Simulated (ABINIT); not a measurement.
# CoSn2 (I4/mcm) in ABINIT: single point with PBE

Aim: the single point of CoSn2 with PBE.

Program: ABINIT 10.8.3 (patched build). These are calculated values, not measurements. Logs are shortened: lines on timing, memory, paths and dates and some standing lists are left out, and cuts for length are marked. The log counts tension as positive stress, the text compression.

## Step 1: The crystal as given

Symmetry: I4/mcm, No. 140, tetragonal system. Conventional cell: a = 6.365 Å, b = 6.365 Å, c = 5.457 Å, α = 90.00°, β = 90.00°, γ = 90.00°. Sn (site symmetry m2m) has 4 Co at 2.76 Å and 1 Sn at 2.84 Å as nearest neighbours. Co (site symmetry 422) is surrounded by 2 Co at 2.73 Å and 8 Sn at 2.76 Å.

## Step 2: Single point, PBE, collinear spin, ferromagnetic start

run.abi

```
# Pseudopotentials
pp_dirpath "./"
pseudos "Sn.GGA_PBE-JTH.xml, Co.GGA_PBE-JTH.xml"

# Structure
acell 3*1.0
rprim
    -6.0140533916     6.0140533916     5.1561177310
     6.0140533916    -6.0140533916     5.1561177310
     6.0140533916     6.0140533916    -5.1561177310
ntypat 2
znucl 50 27
natom 6
typat 1 1 1 1 2 2
xred
     0.8420000000     0.6580000000     0.5000000000
     0.3420000000     0.8420000000     0.1840000000
     0.1580000000     0.3420000000     0.5000000000
     0.6580000000     0.1580000000     0.8160000000
     0.7500000000     0.7500000000     0.0000000000
     0.2500000000     0.2500000000     0.0000000000

# Plane-wave basis
ecut 26.0
pawecutdg 48.0
pawxcdev 0

# k points
kptopt 1
ngkpt 7 7 7
nshiftk 1
shiftk 0.0 0.0 0.0

# Exchange and correlation
ixc 11

# Bands and occupations
nband 55
occopt 3
tsmear 0.05 eV

# Spin
nsppol 2
spinat
     0.0000000000     0.0000000000     0.0000000000
     0.0000000000     0.0000000000     0.0000000000
     0.0000000000     0.0000000000     0.0000000000
     0.0000000000     0.0000000000     0.0000000000
     0.0000000000     0.0000000000     5.0000000000
     0.0000000000     0.0000000000     5.0000000000

# SCF cycle
nstep 100
tolvrs 1.0e-9

# Output
iomode 3
prtwf 0
prtden 0
prteig 0
prtebands 0
```

Potentials or basis: JTH PAW PBE v2.0.

On the command line:

```
$ mpirun --bind-to none -np 4 abinit run.abi > log 2>&1
```

run.abo:

```text
.Version 10.8.3 of ABINIT
 Symmetries : space group I4/m c m (#140); Bravais tI (body-center tetrag.)
================================================================================
 Values of the parameters that define the memory need of the present run
     intxc =       0    ionmov =       0      iscf =      17    lmnmax =      18
     lnmax =       6     mgfft =      48  mpssoang =       3    mqgrid =    3001
     natom =       6  nloc_mem =       2    nspden =       2   nspinor =       1
    nsppol =       2      nsym =      16    n1xccc =       1    ntypat =       2
    occopt =       3   xclevel =       2
       mpw =        4752          nfft =      110592          nkpt =          40
Pmy_natom=         2
 PAW method is used; the additional fine FFT grid is defined by:
   mgfftf=        64    nfftf =    262144
================================================================================
================================================================================

--------------------------------------------------------------------------------
------------- Echo of variables that govern the present computation ------------
--------------------------------------------------------------------------------
 -outvars: echo values of preprocessed input variables --------
            acell      1.0000000000E+00  1.0000000000E+00  1.0000000000E+00 Bohr
              amu      1.18710000E+02  5.89332000E+01
             ecut      2.60000000E+01 Hartree
              ixc          11
         kptrlatt        7    0    0      0    7    0      0    0    7
          kptrlen      6.96221092E+01
            natom           6
            nband          55
            ngfft          48      48      48
          ngfftdg          64      64      64
             nkpt          40
           nspden           2
           nsppol           2
            nstep         100
             nsym          16
           ntypat           2
           occopt           3
        pawecutdg      4.80000000E+01 Hartree
         pawxcdev           0
           prtden           0
        prtebands           0
           prteig           0
            prtwf           0
            rprim     -6.0140533916E+00  6.0140533916E+00  5.1561177310E+00
                       6.0140533916E+00 -6.0140533916E+00  5.1561177310E+00
                       6.0140533916E+00  6.0140533916E+00 -5.1561177310E+00
          spgroup         140
           spinat      0.0000000000E+00  0.0000000000E+00  0.0000000000E+00
                       0.0000000000E+00  0.0000000000E+00  0.0000000000E+00
                       0.0000000000E+00  0.0000000000E+00  0.0000000000E+00
                       0.0000000000E+00  0.0000000000E+00  0.0000000000E+00
                       0.0000000000E+00  0.0000000000E+00  5.0000000000E+00
                       0.0000000000E+00  0.0000000000E+00  5.0000000000E+00
           tolvrs      1.00000000E-09
           tsmear      1.83746611E-03 Hartree
            typat      1  1  1  1  2  2
           useylm           1
           xangst      1.0056699993E+00  2.1768299985E+00  2.7284999981E+00
                       2.1768299985E+00 -1.0056699993E+00  2.7284999981E+00
                       2.1768299985E+00  1.0056699993E+00  0.0000000000E+00
                       1.0056699993E+00  4.1881699971E+00  4.8302111124E-16
                      -1.9025505981E-17  2.1597638332E-16  4.0927499972E+00
                       3.2825146223E-17  3.2825146223E-17  1.3642499991E+00
            xcart      1.9004408717E+00  4.1136125199E+00  5.1561177310E+00
                       4.1136125199E+00 -1.9004408717E+00  5.1561177310E+00
                       4.1136125199E+00  1.9004408717E+00  0.0000000000E+00
                       1.9004408717E+00  7.9144942633E+00  9.1277761327E-16
                      -3.5952995711E-17  4.0813621414E-16  7.7341765965E+00
                       6.2030536405E-17  6.2030536405E-17  2.5780588655E+00
             xred      8.4200000000E-01  6.5800000000E-01  5.0000000000E-01
                       3.4200000000E-01  8.4200000000E-01  1.8400000000E-01
                       1.5800000000E-01  3.4200000000E-01  5.0000000000E-01
                       6.5800000000E-01  1.5800000000E-01  8.1600000000E-01
                       7.5000000000E-01  7.5000000000E-01  3.0942793004E-17
                       2.5000000000E-01  2.5000000000E-01  1.0314264335E-17
            znucl       50.00000   27.00000

================================================================================

[... 186 lines left out ...]
    1      0.59427597534099    -0.59427597534099     0.00000000000000
    2     -0.59427597534099    -0.59427597534099    -0.00000000000000
    3     -0.59427597534099     0.59427597534099    -0.00000000000000
    4      0.59427597534099     0.59427597534099     0.00000000000000
    5     -0.00000000000000    -0.00000000000000    -0.00000000000000
    6     -0.00000000000000    -0.00000000000000    -0.00000000000000
 frms,max,avg= 3.9618398E-01 5.9427598E-01   0.000E+00  0.000E+00  0.000E+00 e/A
 length scales=  1.000000000000  1.000000000000  1.000000000000 bohr
              =  0.529177210544  0.529177210544  0.529177210544 angstroms
 Fermi (or HOMO) energy (hartree) =   0.35695   Average Vxc (hartree)=  -0.42468
 Magnetization (Bohr magneton)=  1.15738200E-06
 Total spin up =  4.49999994E+01   Total spin down =  4.50000006E+01
 Eigenvalues (hartree) for nkpt=  40  k points, SPIN UP:
 kpt#   1, nband= 55, wtk=  0.00292, kpt=  0.0000  0.0000  0.0000 (reduced coord)
  -3.11329   -3.11309   -1.76547   -1.76545   -1.76545   -1.76523   -1.76523   -1.76306
  -0.43837   -0.43728   -0.43595   -0.43502   -0.43502   -0.43495   -0.43310   -0.43297
  -0.43297   -0.43132   -0.42977   -0.42975   -0.42975   -0.42950   -0.42845   -0.42784
  -0.42784   -0.42656   -0.42656   -0.42626   -0.08565    0.13237    0.16860    0.16860
   0.22748    0.23082    0.23082    0.24513    0.26150    0.27532    0.27532    0.28527
   0.28867    0.30260    0.31922    0.32201    0.33856    0.33856    0.37086    0.37306
   0.37420    0.37420    0.45662    0.54388    0.54677    0.54677    0.56342
      occupation numbers for kpt#   1
   1.00000    1.00000    1.00000    1.00000    1.00000    1.00000    1.00000    1.00000
   1.00000    1.00000    1.00000    1.00000    1.00000    1.00000    1.00000    1.00000
   1.00000    1.00000    1.00000    1.00000    1.00000    1.00000    1.00000    1.00000
   1.00000    1.00000    1.00000    1.00000    1.00000    1.00000    1.00000    1.00000
   1.00000    1.00000    1.00000    1.00000    1.00000    1.00000    1.00000    1.00000
   1.00000    1.00000    1.00000    1.00000    0.99995    0.99995    0.00051    0.00016
   0.00008    0.00008    0.00000    0.00000    0.00000    0.00000    0.00000
 prteigrs : prtvol=0 or 1, do not print more k-points.

 Eigenvalues (hartree) for nkpt=  40  k points, SPIN DOWN:
 kpt#   1, nband= 55, wtk=  0.00292, kpt=  0.0000  0.0000  0.0000 (reduced coord)
  -3.11329   -3.11309   -1.76547   -1.76545   -1.76545   -1.76523   -1.76523   -1.76306
  -0.43837   -0.43728   -0.43595   -0.43502   -0.43502   -0.43495   -0.43310   -0.43297
  -0.43297   -0.43132   -0.42977   -0.42975   -0.42975   -0.42950   -0.42845   -0.42784
  -0.42784   -0.42656   -0.42656   -0.42626   -0.08565    0.13237    0.16860    0.16860
   0.22748    0.23082    0.23082    0.24513    0.26150    0.27532    0.27532    0.28527
   0.28867    0.30260    0.31922    0.32201    0.33856    0.33856    0.37086    0.37306
   0.37420    0.37420    0.45662    0.54388    0.54677    0.54677    0.56342
      occupation numbers for kpt#   1
   1.00000    1.00000    1.00000    1.00000    1.00000    1.00000    1.00000    1.00000
   1.00000    1.00000    1.00000    1.00000    1.00000    1.00000    1.00000    1.00000
   1.00000    1.00000    1.00000    1.00000    1.00000    1.00000    1.00000    1.00000
   1.00000    1.00000    1.00000    1.00000    1.00000    1.00000    1.00000    1.00000
   1.00000    1.00000    1.00000    1.00000    1.00000    1.00000    1.00000    1.00000
   1.00000    1.00000    1.00000    1.00000    0.99995    0.99995    0.00051    0.00016
   0.00008    0.00008    0.00000    0.00000    0.00000    0.00000    0.00000
 prteigrs : prtvol=0 or 1, do not print more k-points.

--- !EnergyTerms
iteration_state     : {dtset: 1, }
comment             : Components of total free energy in Hartree
kinetic             :  7.09587709707935E+01
hartree             :  1.81613246461209E+02
xc                  : -3.38569138310061E+01
Ewald energy        : -3.84661040165056E+02
psp_core            :  1.60616072747566E+01
local_psp           : -5.35734839279696E+02
PAW spherical_terms :  1.13940853205683E+02
internal            : -5.71678315363316E+02
'-kT*entropy'       : -8.51469197377709E-04
total_energy        : -5.71679166832513E+02
total_energy_eV     : -1.55561826174601E+04
...

--- !EnergyTermsDC
iteration_state     : {dtset: 1, }
comment             : '"Double-counting" decomposition of free energy'
band_energy         : -4.29676255606252E+01
Ewald energy        : -3.84661040165056E+02
psp_core            :  1.60616072747566E+01
xc_dc               : -1.88902263133585E+02
PAW spherical_terms :  2.87910072257722E+01
internal            : -5.71678314358737E+02
'-kT*entropy'       : -8.51469197377709E-04
total_energy_dc     : -5.71679165827934E+02
total_energy_dc_eV  : -1.55561825901241E+04
...

--- !EnergyTermsWithPAWCore
iteration_state     : {dtset: 1, }
comment             : 'Components of total free energy, including PAW core contributions'
Total energy        : -2.74962608203909E+04
Total energy DC     : -2.74962608193863E+04
Total energy (eV)   : -7.48211373503891E+05
Total energy DC (eV): -7.48211373476555E+05
...

 Cartesian components of stress tensor (hartree/bohr^3)
  sigma(1 1)= -2.73393331E-05  sigma(3 2)=  0.00000000E+00
  sigma(2 2)= -2.73393331E-05  sigma(3 1)=  0.00000000E+00
  sigma(3 3)= -1.32939651E-05  sigma(2 1)=  0.00000000E+00

-Cartesian components of stress tensor (GPa)         [Pressure=  6.6661E-01 GPa]
- sigma(1 1)= -8.04350950E-01  sigma(3 2)=  0.00000000E+00
- sigma(2 2)= -8.04350950E-01  sigma(3 1)=  0.00000000E+00
- sigma(3 3)= -3.91121958E-01  sigma(2 1)=  0.00000000E+00

== END DATASET(S) ==============================================================
================================================================================

 -outvars: echo values of variables after computation  --------
            acell      1.0000000000E+00  1.0000000000E+00  1.0000000000E+00 Bohr
           etotal     -5.7167916583E+02
            fcart      1.1556827722E-02 -1.1556827722E-02  2.4867399724E-18
                      -1.1556827722E-02 -1.1556827722E-02 -1.2315477994E-18
                      -1.1556827722E-02  1.1556827722E-02 -2.0433022588E-19
                       1.1556827722E-02  1.1556827722E-02  1.3617525829E-19
                      -5.7824115866E-19 -5.7824115866E-19 -5.9351860271E-19
                      -5.7824115866E-19 -5.7824115866E-19 -5.9351860271E-19
            rprim     -6.0140533916E+00  6.0140533916E+00  5.1561177310E+00
                       6.0140533916E+00 -6.0140533916E+00  5.1561177310E+00
                       6.0140533916E+00  6.0140533916E+00 -5.1561177310E+00
           strten     -2.7339333107E-05 -2.7339333107E-05 -1.3293965143E-05
                       0.0000000000E+00  0.0000000000E+00  0.0000000000E+00
           xangst      1.0056699993E+00  2.1768299985E+00  2.7284999981E+00
                       2.1768299985E+00 -1.0056699993E+00  2.7284999981E+00
                       2.1768299985E+00  1.0056699993E+00  0.0000000000E+00
                       1.0056699993E+00  4.1881699971E+00  4.8302111124E-16
                      -1.9025505981E-17  2.1597638332E-16  4.0927499972E+00
                       3.2825146223E-17  3.2825146223E-17  1.3642499991E+00
             xred      8.4200000000E-01  6.5800000000E-01  5.0000000000E-01
                       3.4200000000E-01  8.4200000000E-01  1.8400000000E-01
                       1.5800000000E-01  3.4200000000E-01  5.0000000000E-01
                       6.5800000000E-01  1.5800000000E-01  8.1600000000E-01
                       7.5000000000E-01  7.5000000000E-01  3.0942793004E-17
                       2.5000000000E-01  2.5000000000E-01  1.0314264335E-17
 Calculation completed.
```

Run time: 8.9 min. Hardware: 4 MPI ranks of Arm Neoverse V2, shared host; peak memory 1.3 GiB.

What came out:

- Free energy: -15556.1826 eV
- Pressure: 0.7 GPa
- Largest force: 0.840 eV/Å
- Band gap on the k mesh: none (metal or under the smearing width)
- Net moment: 0.00 μB per cell
- Valence electrons inside the program's atomic spheres: Sn 11.99; Co 15.53

Forces in eV/Å, atoms in the order of the input:
```
Sn   0.594 -0.594  0.000
Sn  -0.594 -0.594  0.000
Sn  -0.594  0.594  0.000
Sn   0.594  0.594  0.000
Co   0.000  0.000  0.000
Co   0.000  0.000  0.000
```

Levels at points of the mesh, in eV from the Fermi level:
Spin up:
```
           k point  band 41  band 42  band 43  band 44  band 45  band 46  band 47  band 48  band 49  band 50
(0.00, 0.00, 0.00)    -1.86    -1.48    -1.03    -0.95    -0.50    -0.50     0.38     0.44     0.47     0.47
```
Spin down:
```csv
k point,band 43,band 44,band 45,band 46,band 47,band 48
"(0.00, 0.00, 0.00)",-1.03,-0.95,-0.50,-0.50,0.38,0.44
```

Caveat: the starting moments collapsed, and a magnetic state may lie lower.

## Step 3: For comparison

An earlier run on the cell as given: functional PBE; potentials or basis JTH PAW PBE v2.0; cutoff 707 eV; k mesh 7 × 7 × 7; occupations fermi-dirac, width 0.05 eV; collinear spin, ferromagnetic start; starting moments [0.0, 0.0, 0.0, 0.0, 2.0, 2.0] μB.

* Pressure: 0.7 GPa
* Largest force: 0.840 eV/Å
* Band gap on the k mesh: none (metal or under the smearing width)
* Net moment: 0.00 μB per cell
* Valence electrons inside the program's atomic spheres: Sn 11.99; Co 15.53
